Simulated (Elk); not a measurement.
## In: single point with PBE

In, a slab with vacuum:

```
In
1.0
     3.36384    0.00000    0.00000
    -1.68192    2.91317    0.00000
     0.00000    0.00000   28.49964
In
6
Direct
  0.66667 0.33333 0.26316
  0.00000 0.00000 0.35790
  0.33333 0.66667 0.45263
  0.00000 0.00000 0.54737
  0.66667 0.33333 0.64210
  0.00000 0.00000 0.73684
```

The cell isn't the ideal one: the (0 0 1) slab of In, cut from the database cell, not relaxed.

```json
{
  "Program": "Elk 11.2.3 (patched build)",
  "Task": "single point",
  "Functional": "PBE",
  "Potentials or basis": "APW+lo",
  "rgkmax": "8",
  "k mesh": "6 × 6 × 1",
  "Occupations": "fermi-dirac, width 0.05 eV",
  "Spin": "no spin polarisation",
  "tasks": "[0, 33, 43, 53]",
  "Muffin-tin radii": "In 2.6 bohr",
  "gmaxvr": "14",
  "lmaxapw": "9",
  "lmaxo": "8",
  "nrmtscf": "1.5",
  "nempty": "8",
  "epspot": "1e-06",
  "epsengy": "1e-05",
  "maxscl": "120",
  "tforce": "yes",
  "tshift": "no"
}
```

```
Largest force                        : 0.198 eV/Å
Band gap on the k mesh               : none (metal or under the smearing width)
Work function                        : 4.03 eV
Density of states at the Fermi level : 2.78 states/eV per cell
```

Forces on the atoms (eV/Å):
```
In   0.000  0.000 -0.075
In   0.000  0.000  0.067
In   0.000  0.000 -0.198
In   0.000  0.000  0.185
In   0.000  0.000 -0.026
In   0.000  0.000  0.047
```

Levels at points of the mesh, in eV from the Fermi level:
```csv
k point,band 52,band 53,band 54,band 55,band 56,band 57,band 58,band 59,band 60,band 61
"(0.00, 0.00, 0.00)",-7.19,-6.06,-4.74,-2.51,-0.88,1.00,2.74,3.52,4.43,4.65
"(0.50, 0.00, 0.00)",-3.64,-3.46,-3.03,-2.41,-2.03,-1.38,-1.02,-0.18,0.11,2.00
```

Wall time 2.2 min on 8 threads of Arm Neoverse V2, with other jobs on the host, peak memory 0.92 GiB.

Caveat: levels beside a vacuum are less certain in this program; with lmaxo under 10 this program's forces and energies of distorted or low-symmetry cells aren't converged; forces at this basis size can be off by some per cent; some core charge leaks from the spheres.
